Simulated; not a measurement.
# Se: substituted relatives

Aim: put other elements on the sites of Se (Se → Te; Se → Br), relax each crystal within the symmetry of the start, and see how size, gap and stability follow.

Program: an electronic-structure code. Level of theory: DFT PBE, scalar-relativistic, plane waves, PAW. These are calculated values, not measurements.

2 further runs of the same task are left out: 2 set aside as unsound or not needed. Runs told in other sessions of the task aren't counted.

## (1) The system as given

Symmetry: P3_121, No. 152, trigonal system. The conventional cell has a = 4.526 Å, b = 4.526 Å, c = 5.044 Å, α = 90.00°, β = 90.00°, γ = 120.00°. Around Se (site symmetry 2) lie 2 Se at 2.40 Å.

Coordinates:

```xyz
3
Lattice="4.5257 0.0000 0.0000 -2.2629 3.9194 0.0000 0.0000 0.0000 5.0437" Properties=species:S:1:pos:R:3 pbc="T T T"
Se    0.9893    0.0000    1.6812
Se   -0.4947    0.8568    3.3624
Se    1.7682    3.0626    0.0000
```

It is the result of an earlier relaxation at this level (volume 29.82 Å³/atom; gap on the mesh: 1.03 eV).

## (2) Swap Se → Te

Te starts from the relaxed positions of Se, with all lengths scaled by 1.098, a guess from tabulated radii.

## (3) A first look at the start (Te)

File input.yaml:

```yaml
crystal:
  lattice:
    - [4.969846077, 0.0, 0.0]
    - [-2.4849230385, 4.3040129556, 0.0]
    - [0.0, 0.0, 5.5386106213]
  atoms:
    - { symbol: Te, position: [0.2185979062, 0.0, 0.3333333333] }
    - { symbol: Te, position: [0.0, 0.2185979062, 0.6666666667] }
    - { symbol: Te, position: [0.7814020938, 0.7814020938, 0.0] }
basis:
  ecutwfc: 420
kpoints:
  mp_grid: { grid: [6, 6, 4] }
hamiltonian:
  xc: pbe
scf:
  occupations: { method: gaussian, width: 0.1 }
output:
  forces: true
  stress: true
  eigenvalues: true
```

Launch:

```bash
dft run input.yaml --threads 1 --pin off --max-ram 2560MiB --backend cpu --events-out ev --progress --plain --runs-dir out
```

What it wrote, shortened:

```text
[...]
SCF converged after 6 iterations
Free energy (F): -20939.392347 eV
[...]
E sigma→0 (E₀):  -20939.392347 eV
Fermi energy:    7.195442 eV
[...]
--- Forces (eV/Å), atoms counted from 1 ---
  atom   1  Te     1.99605735     0.00000000     0.00000000
  atom   2  Te    -0.99802867     1.72863637     0.00000000
  atom   3  Te    -0.99802867    -1.72863637     0.00000000
[...]
--- Stress (GPa, compression-positive) ---
        4.502679       0.000000       0.000000
        0.000000       4.502679      -0.000000
        0.000000      -0.000000       8.704951
  P = ⅓ Tr σ = 5.9034 GPa (59.034 kbar)
--- Band table (eV; the first three rows and the last of 24) ---
[...]
```

Wall time 7.8 s (1 thread of Arm Neoverse V1, shared host); peak memory 0.33 GiB.

Read-out: pressure 5.9 GPa, largest force 2.00 eV/Å, gap on this mesh 0.97 eV. With stress or forces this large, a rough relaxation on a coarse mesh goes ahead of the careful one.

[end of part 1 of 4]
